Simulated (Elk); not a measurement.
# OsRu: Fourier components of the all-electron density

```yaml
crystal:
  lattice:
    - [2.72701, 0.00000, 0.00000]
    - [-1.36351, 2.36166, 0.00000]
    - [0.00000, 0.00000, 4.30032]
  atoms:
    - { symbol: Ru, position: [0.00000, 0.00000, 0.00000] }
    - { symbol: Os, position: [0.33333, 0.66667, 0.50000] }
```

Atom numbers follow the list: Ru1, Os2.

Structure from Materials Project entry mp-1220023 (possibly hypothetical), not relaxed further.

Spin–orbit coupling is left out, though it moves levels of the heavy atoms by tenths of an eV or more.

Computed with Elk 11.2.3 with local patches, DFT, PBE, all-electron APW+lo, Dirac cores, scalar-relativistic bands.

The runs use a Γ-centred 12×12×7 k mesh, Fermi–Dirac smearing of 0.0272 eV, R·Kmax = 8 on the mean sphere radius, lmax = 10, no spin polarisation; no run of a second program bears this one out, and levels, gaps and moments can depend on Elk's basis and start.

|F| is in electrons for the cell listed above (2 atoms), for atoms at rest (no thermal factor, no anomalous dispersion); h k l refer to that cell's reciprocal vectors, one member of each set of equal d and |F|.

**Question.** List the first reflections with d and |F|.

**Answer.** 
| h k l | count | d (Å) | sin θ/λ (1/Å) | F modulus (e) |
| --- | --- | --- | --- | --- |
| 0 0 1 | 2 | 4.3003 | 0.116 | 30.88 |
| 0 1 0 | 6 | 2.3617 | 0.212 | 54.81 |
| 0 0 2 | 2 | 2.1502 | 0.233 | 94.64 |
| 1 -1 -1 | 12 | 2.0700 | 0.242 | 82.21 |
| 0 1 2 | 12 | 1.5899 | 0.314 | 48.42 |
| 0 0 3 | 2 | 1.4334 | 0.349 | 25.98 |
| 1 -2 0 | 6 | 1.3635 | 0.367 | 79.64 |
| 2 -1 1 | 12 | 1.2997 | 0.385 | 25.13 |
| 0 1 3 | 12 | 1.2254 | 0.408 | 66.71 |
| 2 -2 0 | 6 | 1.1808 | 0.423 | 42.60 |
| 2 -1 -2 | 12 | 1.1515 | 0.434 | 73.33 |
| 2 0 1 | 12 | 1.1387 | 0.439 | 64.25 |

**Question.** What is F(000)?

**Answer.** The number of electrons in the cell, 120.

Run time: the Elk run behind this (2 atoms in its input) needed 3.4 min of wall time on one thread of Arm Neoverse N1. The command was `OMP_NUM_THREADS=1 elk`. The host was shared with other jobs.
